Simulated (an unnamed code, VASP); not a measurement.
# Cross-check of Te24Mo5W7 (Mo0.45W0.55Te2, orthorhombic Td) between VASP and the unnamed code, part 2 of 2

Wanted: the spread between two codes on one cell, functional and k mesh. The cell is invented: As first built, before any earlier steps moved the atoms or strained the cell (in the runner's words): 3x1x1 conventional cells of the Te2W type (36 atoms: 5 Mo, 24 Te, 7 W); W/Mo share their sites, the best of 600 random draws by like-pair counts in two shells; start lattice of Te2W; atoms moved at random by 0.02 A. It may not be a known or stable phase. Of the first pair: The structure shown is the start of the unnamed-code relaxation below; VASP solves that cell, so the two are compared at the walk's first step.

VASP 6.6.1 and the unnamed code.

So far: Starting point; the unnamed code: relaxation, PBEsol.

**3. VASP: single point, PBEsol, start cell, pair 1**

Level of this step: PBEsol, no spin polarisation; plane waves and PAW (Mo_sv, Te, W); invented cell (VASP).

The same cell, functional, mesh and smearing now go to VASP, with its own data sets.

Lines of VASP's logs that name or quote its potential files are left out.

INCAR reads:

```
SYSTEM = Te24Mo5W7
PREC = Accurate
ENCUT = 520
EDIFF = 1E-06
NELM = 120
ISMEAR = 1
SIGMA = 0.15
LREAL = Auto
ALGO = Normal
GGA = PS
NBANDS = 156
LASPH = .TRUE.
LORBIT = 11
LWAVE = .FALSE.
LCHARG = .FALSE.
ISIF = 2
ISYM = 0
GGA_COMPAT = .FALSE.
EFERMI = MIDGAP
KPAR = 4
```

POSCAR reads:

```
Te24Mo5W7
1.0
   10.4205600000      0.0005500000     -0.0001500000
    0.0003300000      6.2847600000     -0.0125600000
   -0.0002100000     -0.0281400000     13.4893300000
Mo Te W
5 24 7
Direct
    0.0012099379      0.8985443823      0.4988080134
    0.3328661510      0.4591981622      0.0153986491
    0.5011467395      0.5407063948      0.5147673342
    0.3316528347      0.8984518674      0.4988190150
    0.8317623664      0.5407729142      0.5147636593
    0.1665318908      0.7075915709      0.9003124936
    0.9995804609      0.2905941860      0.4003015569
    0.9992865810      0.6453775188      0.6607115279
    0.1669695682      0.3566688595      0.1624027884
    0.1664669861      0.1502471603      0.6133226835
    0.9996432361      0.8531667248      0.1136428363
    0.9996883807      0.2002325084      0.8515667475
    0.1664508349      0.7969936343      0.3519993363
    0.4994314695      0.7076110187      0.9005015452
    0.3333398764      0.2906372103      0.4004424537
    0.3336025908      0.6452126813      0.6606372527
    0.4991781876      0.3570049396      0.1622214638
    0.4993762061      0.1484819553      0.6129392520
    0.3331435077      0.8542742871      0.1134362979
    0.3330831379      0.2007574924      0.8527311198
    0.4991393021      0.7972556247      0.3530485503
    0.8331371640      0.7069932693      0.9005417471
    0.6663834402      0.2890629324      0.4000592015
    0.6664062187      0.6453793581      0.6617234455
    0.8330278013      0.3573425690      0.1624182355
    0.8332929960      0.1485635000      0.6128021890
    0.6664077919      0.8530531646      0.1137502240
    0.6663473781      0.1998951001      0.8514292878
    0.8335934947      0.7973379190      0.3530894124
    0.0004560531      0.4572860241      0.0153931723
    0.1663470218      0.5421823695      0.5144832814
    0.1657757293      0.1026648205      0.9991092468
    0.5004314394      0.1029217594      0.9990687278
    0.6658041614      0.4575293535      0.0152228791
    0.8329471519      0.1029871500      0.9988500882
    0.6663277965      0.8970554615      0.4991031405
```

KPOINTS reads:

```
Points of the shifted mesh
16
Reciprocal
 0.2500000000  0.1250000000  0.2500000000 1
 0.2500000000  0.1250000000  0.7500000000 1
 0.2500000000  0.3750000000  0.2500000000 1
 0.2500000000  0.3750000000  0.7500000000 1
 0.2500000000  0.6250000000  0.2500000000 1
 0.2500000000  0.6250000000  0.7500000000 1
 0.2500000000  0.8750000000  0.2500000000 1
 0.2500000000  0.8750000000  0.7500000000 1
 0.7500000000  0.1250000000  0.2500000000 1
 0.7500000000  0.1250000000  0.7500000000 1
 0.7500000000  0.3750000000  0.2500000000 1
 0.7500000000  0.3750000000  0.7500000000 1
 0.7500000000  0.6250000000  0.2500000000 1
 0.7500000000  0.6250000000  0.7500000000 1
 0.7500000000  0.8750000000  0.2500000000 1
 0.7500000000  0.8750000000  0.7500000000 1
```

The projector-augmented-wave data sets are Mo_sv, Te and W (PBE family, release 64).

Command:

```sh
$ mpirun -np 4 vasp_std
```

Numbers of over 12 decimals in the logs are rounded to 6 here.

What it wrote:

```text
[banner, memory and clock lines left out]
running    4 mpi-ranks, on    1 nodes
[...]
|                                                                             |
|               ----> ADVICE to this user running VASP <----                  |
|                                                                             |
|     You enforced a specific xc type in the INCAR file but a different       |
|     [... a line on the potential file left out ...]
|     I HOPE YOU KNOW WHAT YOU ARE DOING!                                     |
|                                                                             |

 LDA part: xc-table for (Slater+PW92), standard interpolation
 POSCAR, INCAR and KPOINTS ok, starting setup
[...]
entering main loop
       N       E                     dE             d eps       ncg     rms          rms(c)
DAV:   1     0.168940033741E+04    0.16894E+04   -0.11588E+05  5488   0.143E+03
DAV:   2    -0.814895292885E+02   -0.17709E+04   -0.17039E+04  6028   0.301E+02
DAV:   3    -0.247358504043E+03   -0.16587E+03   -0.15989E+03  6368   0.920E+01
DAV:   4    -0.254741356144E+03   -0.73829E+01   -0.72623E+01  6160   0.178E+01
[...]
DAV:  17    -0.246707392697E+03    0.13054E-04   -0.11306E-04  6584   0.323E-02    0.112E-01
DAV:  18    -0.246707391656E+03    0.10403E-05   -0.13726E-05  6600   0.123E-02    0.983E-02
DAV:  19    -0.246707391671E+03   -0.15087E-07   -0.17170E-06  3592   0.474E-03
   1 F= -.24670739E+03 E0= -.24671539E+03  d E =0.240067E-01
```

Hardware: 4 MPI ranks of AMD EPYC 7R13 (Zen 3), shared host.

OUTCAR, selected parts (step 3):

```text
  Total       -5.0951825     -4.5425646     -4.8041652     -0.0250811     -0.0481848     -0.0037083
  in kB       -9.2406390     -8.2384094     -8.7128491     -0.0454872     -0.0873881     -0.0067253
  external PRESSURE =      -8.7306325 kB  Pullay stress =       0.0000000 kB

 POSITION                                       TOTAL-FORCE (eV/Angst)
 -----------------------------------------------------------------------------------
      0.01280      5.63310      6.71730         0.016002     -0.098592     -0.006623
      3.46880      2.88570      0.20190         0.002734     -0.108418     -0.004741
      5.22230      3.38400      6.93700         0.014962      0.097216      0.007415
      3.45620      5.63270      6.71740        -0.008578     -0.104185     -0.004900
      8.66750      3.38460      6.93690        -0.018382      0.099086      0.010875
      1.73540      4.42180     12.13570        -0.023115     -0.005697      0.218957
     10.41620      1.81560      5.39600         0.019362      0.029332      0.192579
     10.41320      4.03800      8.90430         0.019325     -0.005446     -0.282945
      1.74000      2.23710      2.18620        -0.024178     -0.016702     -0.304567
      1.73460      0.92710      8.27140         0.002836      0.018232     -0.201583
     10.41710      5.35930      1.52210        -0.001374      0.007843     -0.236826
     10.41720      1.23500     11.48440        -0.002537      0.023762      0.342594
      1.73470      4.99910      4.73820         0.000488     -0.034967      0.274095
      5.20440      4.42210     12.13820         0.021767     -0.006109      0.217083
[...]
-----------------------------------------------------------------------------------
    total drift:                                0.002975      0.002675      0.019401

  FREE ENERGIE OF THE ION-ELECTRON SYSTEM (eV)
  ---------------------------------------------------
  free  energy   TOTEN  =      -246.7073916714 eV

  energy  without entropy=     -246.7313983708  energy(sigma->0) =     -246.71539390

[... 3 further parts left out ...]
[key lines of the parts left out:]
E-fermi :   8.0793
```

This run has no spin polarisation, so a moment on Mo and W, if there is one, isn't seen. The gap is under twice the smearing width, so the edge states are partly filled and the run can't tell a small gap from a semimetal. The data set W keeps the semicore shell frozen, which is cheaper and a little less accurate. Methfessel-Paxton smearing is not meant for a cell with a gap.

**4. Differences**

Known differences besides the potentials themselves: the data sets hold 552 valence electrons in the unnamed code (on its default PAW (the set named soft_2) files) and 256 in VASP; the cutoff is 420 eV in the unnamed code and 520 eV in VASP (PREC = Accurate, projectors in real space); the unnamed code makes its cores anew for this functional, VASP keeps those of its PBE data sets. Total energies have different zeros and are not compared.

Forces on 9 of the 36 atoms, those with the largest forces and the largest differences (eV/Å; atoms numbered as in POSCAR):

| atom | unnamed code x, y, z | VASP x, y, z |
| --- | --- | --- |
| Te8 | 0.003, 0.001, -0.287 | 0.019, -0.005, -0.283 |
| Te9 | -0.007, -0.007, -0.282 | -0.024, -0.017, -0.305 |
| Te12 | -0.001, 0.019, 0.293 | -0.003, 0.024, 0.343 |
| Te17 | 0.007, -0.010, -0.284 | 0.025, -0.020, -0.303 |
| Te20 | -0.002, 0.017, 0.291 | -0.005, 0.004, 0.308 |
| Te25 | 0.000, -0.008, -0.290 | -0.002, -0.009, -0.334 |
| Te28 | 0.002, 0.019, 0.291 | 0.012, 0.022, 0.334 |
| W30 | 0.003, -0.094, -0.001 | 0.000, -0.147, -0.011 |
| W34 | -0.002, -0.095, -0.003 | 0.005, -0.143, -0.008 |

The forces differ by 17 meV/Å r.m.s., which is 13.0 % of the r.m.s. force of 0.129 eV/Å (both taken over all components).

**5. The unnamed code: relaxation, PBEsol**

This run makes the geometry at which the two programs are then compared. The cell compared in this pair holds 916.90 Å³, against 883.42 Å³ for the pair before.

The structure compared here is the end of the unnamed-code relaxation.

This is the run of step 2 again, met here at its other cell.

**6. VASP: single point, PBEsol, relaxed cell, pair 2**

The same cell, functional, mesh and smearing now go to VASP, with its own data sets.

Edit INCAR of step 3 so:

```diff
@@ -2,3 +2,3 @@
 PREC = Accurate
-ENCUT = 520
+ENCUT = 600
 EDIFF = 1E-06
```

POSCAR reads:

```
Te24Mo5W7
1.0
   10.3226370000      0.0000500000      0.0000130000
    0.0000260000      6.2680360000     -0.0094180000
    0.0000140000     -0.0199600000     14.1710710000
Mo Te W
5 24 7
Direct
    0.0009900000      0.9021000000      0.4991200000
    0.3330000000      0.4573500000      0.0150000000
    0.5009000000      0.5425900000      0.5146300000
    0.3318700000      0.9020500000      0.4991000000
    0.8319200000      0.5425900000      0.5146500000
    0.1665600000      0.7055200000      0.9047400000
    0.9995100000      0.2936900000      0.4048100000
    0.9992700000      0.6488700000      0.6528700000
    0.1669700000      0.3528500000      0.1542600000
    0.1664500000      0.1527800000      0.6091100000
    0.9996400000      0.8497700000      0.1092000000
    0.9998000000      0.2002700000      0.8594600000
    0.1664300000      0.7975000000      0.3599800000
    0.4994800000      0.7054800000      0.9047800000
    0.3333000000      0.2937200000      0.4048700000
    0.3335400000      0.6488400000      0.6528400000
    0.4991800000      0.3529600000      0.1541500000
    0.4994500000      0.1511200000      0.6088300000
    0.3331100000      0.8509100000      0.1092100000
    0.3330600000      0.2012500000      0.8605100000
    0.4991900000      0.7972200000      0.3609100000
    0.8331200000      0.7048400000      0.9048600000
    0.6663900000      0.2921200000      0.4046000000
    0.6663900000      0.6485200000      0.6538000000
    0.8330000000      0.3534300000      0.1542900000
    0.8333100000      0.1511000000      0.6087900000
    0.6664300000      0.8496000000      0.1092100000
    0.6663100000      0.2000400000      0.8593400000
    0.8336000000      0.7972300000      0.3609700000
    0.0004300000      0.4551700000      0.0149100000
    0.1663800000      0.5443800000      0.5143300000
    0.1660300000      0.0995200000      0.9992800000
    0.5001500000      0.0995500000      0.9992300000
    0.6657300000      0.4552000000      0.0147800000
    0.8330000000      0.0996300000      0.9989800000
    0.6663500000      0.9002600000      0.4993900000
```

KPOINTS is that of step 3.

Command:

```sh
$ mpirun -np 4 vasp_std
```

What it wrote:

```text
[banner, memory and clock lines left out]
running    4 mpi-ranks, on    1 nodes
[...]
[... a notice as in an earlier step ...]

 LDA part: xc-table for (Slater+PW92), standard interpolation
 POSCAR, INCAR and KPOINTS ok, starting setup
[...]
entering main loop
       N       E                     dE             d eps       ncg     rms          rms(c)
DAV:   1     0.186458479646E+04    0.18646E+04   -0.12404E+05  5376   0.160E+03
DAV:   2    -0.683160627859E+02   -0.19329E+04   -0.18643E+04  5952   0.322E+02
DAV:   3    -0.247113391750E+03   -0.17880E+03   -0.17229E+03  6376   0.968E+01
DAV:   4    -0.255056318271E+03   -0.79429E+01   -0.78251E+01  6160   0.186E+01
[...]
DAV:  17    -0.246870937382E+03    0.43614E-04   -0.20960E-04  6544   0.497E-02    0.113E-01
DAV:  18    -0.246870935528E+03    0.18543E-05   -0.20266E-05  6392   0.122E-02    0.941E-02
DAV:  19    -0.246870935210E+03    0.31821E-06   -0.20662E-06  3944   0.413E-03
   1 F= -.24687094E+03 E0= -.24686965E+03  d E =-.384982E-02
```

From OUTCAR (step 6):

```text
  Total       -1.0531540     -1.1040837     -1.2126273      0.0023972     -0.0766205      0.0164913
  in kB       -1.8402575     -1.9292508     -2.1189173      0.0041888     -0.1338849      0.0288165
  external PRESSURE =      -1.9628085 kB  Pullay stress =       0.0000000 kB

 POSITION                                       TOTAL-FORCE (eV/Angst)
 -----------------------------------------------------------------------------------
      0.01025      5.64443      7.06457         0.003748     -0.003652     -0.004354
      3.43745      2.86640      0.20826         0.000190     -0.030227     -0.004528
      5.17063      3.39073      7.28775         0.004502      0.003514     -0.004850
      3.42580      5.64414      7.06429        -0.002723     -0.002599     -0.002768
      8.58763      3.39074      7.28804        -0.002855      0.002900     -0.003794
      1.71937      4.40417     12.81449        -0.008833      0.005335      0.015134
     10.31759      1.83283      5.73384         0.020012      0.029151     -0.012984
     10.31513      4.05416      9.24577         0.012251     -0.018581     -0.005467
      1.72358      2.20861      2.18271        -0.008289     -0.009045     -0.048452
      1.71822      0.94548      8.63030         0.003071      0.024094      0.003659
     10.31894      5.32426      1.53949        -0.006235     -0.005447     -0.028255
     10.32059      1.23819     12.17760         0.003563      0.005813      0.066240
      1.71802      4.99158      5.09379         0.002356     -0.028332      0.026507
      5.15598      4.40394     12.81506         0.011909      0.007269      0.008873
[...]
-----------------------------------------------------------------------------------
    total drift:                               -0.022188      0.015384      0.148105

  FREE ENERGIE OF THE ION-ELECTRON SYSTEM (eV)
  ---------------------------------------------------
  free  energy   TOTEN  =      -246.8709352096 eV

  energy  without entropy=     -246.8670853850  energy(sigma->0) =     -246.86965193

[... 2 further parts left out ...]
[key lines of the parts left out:]
E-fermi :   7.4803
```

The run ends at a pressure of -0.20 GPa, with forces up to 0.067 eV/Å.

**7. Comparison**

What differs besides the data sets and the points named for the pairs above, as far as they apply: the data sets hold 552 valence electrons in the unnamed code (on its default PAW (the set named soft_2) files) and 256 in VASP; the cutoff is 420 eV in the unnamed code and 600 eV in VASP (PREC = Accurate, projectors in real space); the unnamed code's pressure holds a Pulay correction, VASP's none. Total energies have different zeros and are not compared.

Compared:

| quantity | unnamed code | VASP | difference |
| --- | --- | --- | --- |
| pressure (GPa) | 0.00 | -0.20 | +0.20 |

Forces on 7 of the 36 atoms, those with the largest forces and the largest differences (eV/Å; atoms numbered as in POSCAR):

| atom | unnamed code x, y, z | VASP x, y, z |
| --- | --- | --- |
| Te9 | 0.003, 0.009, -0.013 | -0.008, -0.009, -0.048 |
| Te12 | 0.003, -0.004, 0.010 | 0.004, 0.006, 0.066 |
| Te20 | 0.001, -0.012, 0.008 | 0.002, -0.026, 0.053 |
| Te25 | 0.001, 0.006, -0.014 | -0.011, 0.009, -0.065 |
| Te28 | -0.003, -0.004, 0.009 | 0.005, 0.005, 0.061 |
| W30 | 0.000, 0.014, 0.003 | -0.007, -0.043, -0.007 |
| W34 | 0.000, 0.014, 0.004 | 0.010, -0.042, -0.008 |

The forces differ by 20 meV/Å r.m.s., where the r.m.s. force is 0.007 eV/Å in the unnamed code and 0.020 eV/Å in VASP: the atoms lie near their places of rest in the unnamed code, so a percentage would say little (all taken over all components).

**8. What came out**

| Quantity | Value |
| --- | --- |
| r.m.s. force difference (single point, PBEsol, start cell, pair 1) | 17 meV/Å |
| r.m.s. force difference (single point, PBEsol, relaxed cell, pair 2) | 20 meV/Å |

**Reading.** The r.m.s. force difference is 20 meV/Å (single point, PBEsol, relaxed cell, pair 2), beyond the 12 meV/Å picked in this series as the mark of a large difference. The data sets hold unlike numbers of valence electrons (552 in the unnamed code and 256 in VASP), so part of the differences may come from the potentials. What causes the difference of the single point, PBEsol, start cell, pair 1 pair stays open here. What causes the difference of the single point, PBEsol, relaxed cell, pair 2 pair stays open here. How closely two codes agree says nothing of how well the functional describes the real material.

[Lines on the potential files, build, host, timing and source positions are cut from VASP's logs without a mark.]

[Logs are printed without paths, hosts, clocks, repeated set-up lines and the standing remarks that a program may print on its own settings, such as how far it seeks lower states.]

[Hosts, paths, dates, database ids (printed as entryN), source tags and the programs' standing remarks are cut or masked in the printed files.]

[VASP runs that did not converge can be left out without a line of their own.]
